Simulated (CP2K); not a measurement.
# MnSe under changes of volume

One of the cells (20.443 Å³/atom); the others are scaled copies at fixed shape and fractional positions:

```
Se Mn
1.0
     3.86687    0.00000    0.00000
     1.93344    3.34881    0.00000
     1.93344    1.11627    3.15729
Se Mn
1 1
Direct
  0.50000 0.50000 0.50000
  0.00000 0.00000 0.00000
```

The cell is a database's computed one.

```yaml
Program: CP2K 2026.2
Functional: PBEsol
Potentials_or_basis: POTENTIAL_UZH Se GTH-PBE-q6; GTH_POTENTIALS Mn GTH-PBE-q15; TZVP-MOLOPT-PBE-GTH, TZVP-MOLOPT-SR-GTH basis
Density_cutoff: 6803 eV
k_mesh: 8 × 8 × 8
Occupations: fermi-dirac, width 0.01 eV
Spin: collinear spin, ferromagnetic start
Starting_moments: "[0.0, 4.0] μB"
```

| volume (Å³/atom) | energy over the lowest point (meV/atom) | pressure (GPa) | moment (μB per cell) |
| --- | --- | --- | --- |
| 19.216 | 0.00 | -1.1 | 4.67 |
| 19.625 | ? | ? | ? |
| 20.034 | 12.84 | -3.7 | 4.71 |
| 20.443 | 23.36 | -4.6 | 4.75 |
| 20.851 | 36.29 | -5.3 | 4.80 |
| 21.260 | 50.50 | -6.0 | 4.85 |
| 21.669 | 66.82 | -6.7 | 4.87 |

What does the run at 19.625 Å³/atom give?

Energy over the lowest point 4.71 meV/atom; pressure -2.6 GPa; moment 4.68 μB per cell.

Worked out: A Birch-Murnaghan fit of order 3 (a polynomial in V^(-2/3)) to the other rows has its minimum at 18.87 Å³/atom, just outside them, with B0 = V·E''(V) = 74 GPa and B' = 6.3. It gives 4.90 meV/atom at 19.625 Å³/atom, against the run's 4.71, and -dE/dV = -2.6 GPa, against -2.6. A parabola through the other rows of the moment, of slope 0.0683 μB per Å³/atom there, gives 4.69 μB, against the run's 4.68.

Energies are extrapolated to zero smearing.

Caveats: the potentials were made for another functional, which shifts forces and pressure; the basis of atomic orbitals isn't converged, which shifts pressures, moduli and gaps; a cell with one magnetic atom can't hold antiferromagnetic order, which such compounds often take.

Timing: 7 timed runs behind this (PBEsol single point; inputs of 2 atoms) took 53 s to 1.9 min of wall time each (median 85 s), on one thread of Intel Xeon Platinum 8488C (Sapphire Rapids). Launch command: `OMP_NUM_THREADS=1 cp2k.psmp -i mnse_eos.inp -o mnse_eos.out`. The hosts were shared with other jobs.
